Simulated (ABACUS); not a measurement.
# SiC (Moissanite 3C) (F-43m) in ABACUS: further runs

The runs below take SiC (Moissanite 3C) through single point, with PBE.

Everything below comes from runs of ABACUS 3.10.1. Logs are shortened: lines on timing, memory, paths and dates and some standing lists are left out, and cuts for length are marked.

**Experimental background.**

“Insight into the structural, elastic and electronic properties of a new orthorhombic 6O-SiC polytype”, 2020, pmc:7200658 quotes, for a bulk crystal of SiC: band gap 2.4 eV (indirect).

The results are compared with them further down.

**1. The crystal as given**

The structure is cubic, space group F-43m (No. 216). Conventional cell: a = 4.358 Å, b = 4.358 Å, c = 4.358 Å, α = 90.00°, β = 90.00°, γ = 90.00°. Si (site symmetry -43m) is surrounded by 4 C at 1.89 Å. C (site symmetry -43m) has 4 Si at 1.89 Å as nearest neighbours.

**2. Single point, PBE**

Contents of INPUT:

```
INPUT_PARAMETERS
suffix              SiC
calculation         scf
basis_type          lcao
pseudo_dir          ./
orbital_dir         ./
symmetry            1
dft_functional      pbe
ecutwfc             100
pseudo_rcut         10
nspin               1
nbands              8
ks_solver           genelpa
smearing_method     fd
smearing_sigma      0.00367493
scf_thr             1e-07
scf_nmax            100
mixing_type         broyden
mixing_beta         0.7
cal_force           1
cal_stress          1
out_mul             1
```

Contents of STRU:

```
ATOMIC_SPECIES
Si 28.0850 Si.upf
C 12.0110 C.upf

NUMERICAL_ORBITAL
Si_confined-atom_7au_2s2p1d.orb
C_confined-atom_6au_2s2p1d.orb

LATTICE_CONSTANT
1.8897261246

LATTICE_VECTORS
0.0000000000 2.1790000000 2.1790000000
2.1790000000 0.0000000000 2.1790000000
2.1790000000 2.1790000000 0.0000000000

ATOMIC_POSITIONS
Direct

Si
0.0
1
0.0000000000 0.0000000000 0.0000000000 1 1 1

C
0.0
1
0.7500000000 0.7500000000 0.7500000000 1 1 1
```

Contents of KPT:

```
K_POINTS
0
Gamma
10 10 10 0 0 0
```

Potentials or basis: PseudoDojo NC SR 0.4.1 PBE standard, DZP LCAO (the cutoffs set its grid).

Started as:

```sh
$ OMP_NUM_THREADS=1 mpirun -np 4 abacus > log
```

running log:

```text
ABACUS v3.10.1

               Atomic-orbital Based Ab-initio Computation at UStc

 ------------------------------------------------------------------------------------

 READING GENERAL INFORMATION
                           global_out_dir = OUT.SiC/
                           global_in_card = INPUT
                               pseudo_dir = ./
[... 8 lines left out ...]

 READING ATOM TYPE 1
                               atom label = Si
                      L=0, number of zeta = 2
                      L=1, number of zeta = 2
                      L=2, number of zeta = 1
             number of atom for this type = 1

 READING ATOM TYPE 2
                               atom label = C
                      L=0, number of zeta = 2
                      L=1, number of zeta = 2
                      L=2, number of zeta = 1
             number of atom for this type = 1

                        TOTAL ATOM NUMBER = 2
DIRECT COORDINATES
    atom                   x                   y                   z     mag                  vx                  vy                  vz
taud_Si1            0.0000000000        0.0000000000        0.0000000000  0.0000        0.0000000000        0.0000000000        0.0000000000
taud_C1            0.7500000000        0.7500000000        0.7500000000  0.0000        0.0000000000        0.0000000000        0.0000000000

                          Volume (Bohr^3) = 139.636
                             Volume (A^3) = 20.6919

 Lattice vectors: (Cartesian coordinate: in unit of a_0)
                   +0              +2.179              +2.179
               +2.179                  +0              +2.179
               +2.179              +2.179                  +0
 Reciprocal vectors: (Cartesian coordinate: in unit of 2 pi/a_0)
            -0.229463           +0.229463           +0.229463
            +0.229463           -0.229463           +0.229463
            +0.229463           +0.229463           -0.229463
 The esolver type has been set to : ksdft_lcao

                PAO radial cut off (Bohr) = 10

 Read in pseudopotential file is Si.upf
                     pseudopotential type = NC
          exchange-correlation functional = PBE
                 nonlocal core correction = 1
                        valence electrons = 4
                                     lmax = 2
                           number of zeta = 2
                     number of projectors = 6
                           L of projector = 0
[... 5 lines left out ...]
                PAO radial cut off (Bohr) = 10

 Read in pseudopotential file is C.upf
                     pseudopotential type = NC
          exchange-correlation functional = PBE
                 nonlocal core correction = 1
                        valence electrons = 4
                                     lmax = 1
                           number of zeta = 2
                     number of projectors = 4
                           L of projector = 0
                           L of projector = 0
                           L of projector = 1
                           L of projector = 1
     initial pseudo atomic orbital number = 8

 SETUP THE ELECTRONS NUMBER
            electron number of element Si = 4
      total electron number of element Si = 4
             electron number of element C = 4
       total electron number of element C = 4
            AUTOSET number of electrons:  = 8
                           occupied bands = 4
                                   NLOCAL = 26
                                   NBANDS = 8
                                   NBANDS = 8
                                   NLOCAL = 26

 SETUP THE PLANE WAVE BASIS
 energy cutoff for charge/potential (unit:Ry) = 400
            fft grid for charge/potential = [ 40, 40, 40 ]
                        fft grid division = [ 5, 5, 5 ]
        big fft grid for charge/potential = [ 8, 8, 8 ]
                                     nbxx = 128
                                     nrxx = 16000

 SETUP PLANE WAVES FOR CHARGE/POTENTIAL
                    number of plane waves = 18883
                         number of sticks = 931

 PARALLEL PW FOR CHARGE/POTENTIAL
     PROC   COLUMNS(POT)             PW
        1            233           4721
        2            232           4721
        3            233           4721
        4            233           4720
 --------------- sum -------------------
        4            931          18883
                            number of |g| = 230
                                  max |g| = 36.0149
[... 48 lines left out ...]
                                       S1 = 6
                                       S3 = 0
                                       S4 = 6
                                       S6 = 0
               POINT GROUP IN SPACE GROUP = T_d

 SETUP K-POINTS
                                    nspin = 1
                   Input type of k points = Monkhorst-Pack(Gamma)
                                   nkstot = 1000
                       right hand lattice = 1
(for reciprocal lattice: )
                             BRAVAIS TYPE = 2
                     BRAVAIS LATTICE NAME = 02. Cubic I (body-centered)
                                    ibrav = 2
                       right hand lattice = 1
(for k-lattice: )
                             BRAVAIS TYPE = 2
                     BRAVAIS LATTICE NAME = 02. Cubic I (body-centered)
                                    ibrav = 2
                       right hand lattice = 1
                        ROTATION MATRICES = 48
                               nkstot_ibz = 47
K-POINTS REDUCTION ACCORDING TO SYMMETRY
     IBZ    DIRECT_X    DIRECT_Y    DIRECT_Z  WEIGHT  ibz2bz
       1  0.00000000  0.00000000  0.00000000  0.0010       0
       2  0.10000000  0.10000000  0.10000000  0.0080       1
       3  0.20000000  0.20000000  0.20000000  0.0080       2
       4  0.30000000  0.30000000  0.30000000  0.0080       3
       5  0.40000000  0.40000000  0.40000000  0.0080       4
       6  0.50000000  0.50000000  0.50000000  0.0040       5
[... 22 lines left out ...]
      29  0.50000000  0.50000000  0.10000000  0.0240      45
      30 -0.20000000  0.40000000  0.40000000  0.0120      46
[... 17 further k points ...]

                               nkstot now = 47
[... K-POINTS DIRECT COORDINATES: 47 rows ...]

           k-point number in this process = 47
       minimum distributed K point number = 47
[... stars of the k points ...]

[... K-POINTS CARTESIAN COORDINATES: 47 rows ...]

[... K-POINTS DIRECT COORDINATES: 47 rows ...]

 SETUP PLANE WAVES FOR WAVE FUNCTIONS
     energy cutoff for wavefunc (unit:Ry) = 100
              fft grid for wave functions = [ 40, 40, 40 ]
                    number of plane waves = 3215
                         number of sticks = 295

 PARALLEL PW FOR WAVE FUNCTIONS
     PROC   COLUMNS(POT)             PW
        1             73            804
        2             74            804
        3             74            803
        4             74            804
 --------------- sum -------------------
        4            295           3215

 SET NONLOCAL PSEUDOPOTENTIAL PROJECTORS
[... 6 lines left out ...]

 SETUP SEARCHING RADIUS FOR PROGRAM TO SEARCH ADJACENT ATOMS
                  longest orb rcut (Bohr) = 7
   longest nonlocal projector rcut (Bohr) = 1.94
                     search radius (Bohr) = 17.9
              searching radius is (Bohr)) = 17.9
         searching radius unit is (Bohr)) = 1.89
                         PeriodicBoundary = 1
                        Radius(unit:lat0) = 9.46
                                   glayer = [ 5, 5, 5 ]
                             glayer_minus = [ 4, 4, 4 ]

Find the coordinate range of the input atom(unit:lat0).
                                  min_tau = [ -17.4, -17.4, -17.4 ]
                                  max_tau = [ 20.7, 20.7, 20.7 ]
                                BoxNumber = [ 9, 9, 9 ]

 SETUP EXTENDED REAL SPACE GRID FOR GRID INTEGRATION
                          real space grid = [ 40, 40, 40 ]
                 big cell numbers in grid = [ 8, 8, 8 ]
             meshcell numbers in big cell = [ 5, 5, 5 ]
                        extended fft grid = [ 12, 12, 12 ]
                dimension of extened grid = [ 33, 33, 33 ]
                            UnitCellTotal = 125
              Atom number in sub-FFT-grid = 2
    Local orbitals number in sub-FFT-grid = 26
                                ParaV.nnr = 13729
                                 init_chg = atomic

 LCAO ALGORITHM --------------- ION=   1  ELEC=   1--------------------------------

 Density error is 0.267372213492
----------------------------------------------------------
     Energy           Rydberg                 eV
----------------------------------------------------------
 E_KohnSham     -20.3776561767       -277.2522358885
 E_Harris       -19.3296429492       -262.9932844146
 E_Fermi        0.7106278830         9.6685883664
----------------------------------------------------------
[... 80 lines left out ...]
 Density error is 3.85914368316e-09
----------------------------------------------------------
     Energy           Rydberg                 eV
----------------------------------------------------------
 E_KohnSham     -20.5153893063       -279.1261912544
 E_KS(sigma->0) -20.5153893057       -279.1261912462
 E_Harris       -20.5153892883       -279.1261910088
 E_band         2.1142406732         28.7657200991
 E_one_elec     5.6613232132         77.0262539196
 E_Hartree      2.3025303905         31.3275331292
 E_xc           -7.5480211394        -102.6960961198
 E_Ewald        -20.9312217695       -284.7838821670
 E_entropy(-TS) -0.0000000012        -0.0000000164
 E_descf        0.0000000000         0.0000000000
 E_exx          0.0000000000         0.0000000000
 E_Fermi        0.7511905081         10.2204711931
----------------------------------------------------------

 charge density convergence is achieved
 final etot is -279.12619125 eV
 EFERMI = 10.220471193 eV

 STATE ENERGY(eV) AND OCCUPATIONS    NSPIN == 1
 1/47 kpoint (Cartesian) = 0.0000 0.0000 0.0000 (603 pws)
       1       -5.83368     0.00200000
       2        9.51133     0.00200000
       3        9.51133     0.00200000
       4        9.51133     0.00200000
       5        16.6811    1.53070e-59
       6        16.7839    1.95602e-60
       7        16.7839    1.95602e-60
       8        16.7839    1.95602e-60
[... 41 lines left out ...]
 6/47 kpoint (Cartesian) = 0.11473 0.11473 0.11473 (589 pws)
       1       -2.33940     0.00800000
       2       0.926122     0.00800000
       3        8.44098     0.00800000
       4        8.44098     0.00800000
       5        15.0250    1.48367e-44
       6        16.7308    2.26504e-59
       7        16.7308    2.26504e-59
       8        20.6722        0.00000

[... levels at 41 further k points ...]

 correction force for each atom along direction 1 is -0.00669114
 correction force for each atom along direction 2 is 0.00366008
 correction force for each atom along direction 3 is 0.00816689
------------------------------------------------------------------------------------------
 TOTAL-FORCE (eV/Angstrom)
------------------------------------------------------------------------------------------
                       Si1         0.0000000000         0.0000000000         0.0000000000
                        C1         0.0000000000         0.0000000000         0.0000000000
------------------------------------------------------------------------------------------

----------------------------------------------------------------
 TOTAL-STRESS (KBAR)
----------------------------------------------------------------
        72.4980216436         0.0000000000         0.0000000000
         0.0000000000        72.4980216436         0.0000000000
        -0.0000000000        -0.0000000000        72.4980216436
----------------------------------------------------------------
 TOTAL-PRESSURE: 72.498022 KBAR

 --------------------------------------------
 !FINAL_ETOT_IS -279.1261912544007373 eV
 --------------------------------------------
```

Wall time 3.5 s (4 MPI ranks of AMD EPYC 7B13 (Zen 3), shared host); peak memory 0.36 GiB.

Results:

* Free energy: -279.1262 eV
* Pressure: 7.2 GPa
* Band gap on the k mesh: 1.37 eV, indirect (least direct gap 4.58 eV)
* Mulliken charges: Si +0.27; C -0.27 e

Caveat: the atomic orbitals were generated for these runs and aren't a published set; Mulliken charges move with the basis; the basis of atomic orbitals isn't converged, which shifts pressures, moduli and gaps.

**3. Single point, PBE (atoms moved at random, drawn with an rms of 0.05 Å)**

INPUT is that of step 2.

Edit STRU of step 2 so:

```diff
@@ -22,3 +22,3 @@
 1
-0.0000000000 0.0000000000 0.0000000000 1 1 1
+0.0229970000 -0.0244710000 -0.0028050000 1 1 1
 
@@ -27,2 +27,2 @@
 1
-0.7500000000 0.7500000000 0.7500000000 1 1 1
+0.7830530000 0.7450000000 0.7419040000 1 1 1
```

KPT is that of step 2.

Potentials or basis: PseudoDojo NC SR 0.4.1 PBE standard, DZP LCAO (the cutoffs set its grid).

Started as:

```sh
$ OMP_NUM_THREADS=1 mpirun -np 4 abacus > log
```

Wall time 8 s (4 MPI ranks of AMD EPYC 7B13 (Zen 3), shared host); peak memory 0.44 GiB.

Results (log left out):

| Item | Value |
| --- | --- |
| Free energy | -279.0712 eV |
| Pressure | 7.9 GPa |
| Largest force | 1.552 eV/Å |
| Band gap on the k mesh | 1.04 eV, indirect (least direct gap 4.41 eV) |
| Mulliken charges | Si +0.27; C -0.27 e |

Forces in eV/Å, atoms in the order of the input:
```
Si   0.690  0.361  1.343
C   -0.690 -0.361 -1.343
```

Stress tensor (GPa, compression positive):
```
8.02 5.09 1.43
5.09 8.19 2.62
1.43 2.62 7.39
```

Levels at points of the mesh, in eV from the valence-band top:
```csv
k point,band 1,band 2,band 3,band 4,band 5,band 6,band 7,band 8
"(0.00, 0.00, 0.00)",-15.67,-0.70,-0.27,0.00,6.78,6.84,6.93,7.14
"(0.50, 0.00, 0.00)",-12.21,-8.81,-1.70,-1.16,5.17,6.55,7.17,10.79
"(0.00, 0.50, 0.00)",-12.25,-8.73,-1.69,-1.26,5.19,6.58,7.07,10.77
"(0.50, 0.50, 0.00)",-10.69,-8.16,-3.70,-3.37,1.04,4.02,13.76,13.81
"(0.00, 0.00, 0.50)",-12.16,-8.95,-1.63,-1.09,5.16,6.59,7.26,10.81
"(0.50, 0.00, 0.50)",-10.68,-8.19,-3.53,-3.50,1.04,3.98,13.78,13.82
"(0.00, 0.50, 0.50)",-10.68,-8.18,-3.60,-3.44,1.04,3.99,13.77,13.82
"(0.50, 0.50, 0.50)",-12.08,-9.13,-1.43,-1.14,5.18,6.83,7.19,10.84
```

Caveat: the atomic orbitals were generated for these runs and aren't a published set; Mulliken charges move with the basis; the basis of atomic orbitals isn't converged, which shifts pressures, moduli and gaps.

**4. How close it comes**

Step 2. Measured gap of SiC: 2.4 eV (indirect; quoted in “Insight into the structural, elastic and electronic properties of a new orthorhombic 6O-SiC polytype”, 2020, pmc:7200658). This calculation gives 1.37 eV (-1.03 eV). The value is that of PBE in an atomic basis (PseudoDojo NC SR 0.4.1 PBE standard, DZP LCAO (the cutoffs set its grid)), whose error adds to the functional's, on a finite k mesh, which can miss the band edges, without temperature or zero-point motion. Semilocal functionals fall short of measured gaps as a rule.
